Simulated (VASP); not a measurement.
Here is a VASP 6.6.1 calculation.

File INCAR:

```
SYSTEM = TiCo3
PREC = Accurate
ENCUT = 520
EDIFF = 1E-6
ISMEAR = 0
SIGMA = 0.026000000000000002
LREAL = .FALSE.
LASPH = .TRUE.
NELM = 120
ALGO = Normal
ISIF = 2
LWAVE = .FALSE.
LCHARG = .FALSE.
ISPIN = 2
MAGMOM = 2 2 2 1
LORBIT = 11
LMAXMIX = 4
GGA = PE
```

KPOINTS

```
Automatic mesh
0
G
  8 8 8
  0 0 0
```

Contents of POSCAR:

```
TiCo3
1.0
    3.5710000000      0.0000000000      0.0000000000
    0.0000000000      3.5710000000      0.0000000000
    0.0000000000      0.0000000000      3.5710000000
Co Ti
3 1
Direct
    0.5000000000      0.5000000000      0.0000000000
    0.5000000000      0.0000000000      0.5000000000
    0.0000000000      0.5000000000      0.5000000000
    0.0000000000      0.0000000000      0.0000000000
```

Potentials or basis: VASP PAW PBE potentials, release 64 (Co, Ti_sv).

The run is started by

```sh
$ cat potpaw_PBE.64/Co/POTCAR potpaw_PBE.64/Ti_sv/POTCAR > POTCAR
$ mpirun -np 1 vasp_std > vasp.out
```

Task: What does it give for the band gap on the k mesh?

Result: None (metal or under the smearing width).

Task: Predict the pressure.

Result: 1.8 GPa.

Cost: the PBE single point behind this (4 atoms in its input) took 49 s of wall time on one MPI rank of Intel Xeon 6975P-C (Granite Rapids). The host was shared with other jobs, which can slow a run.
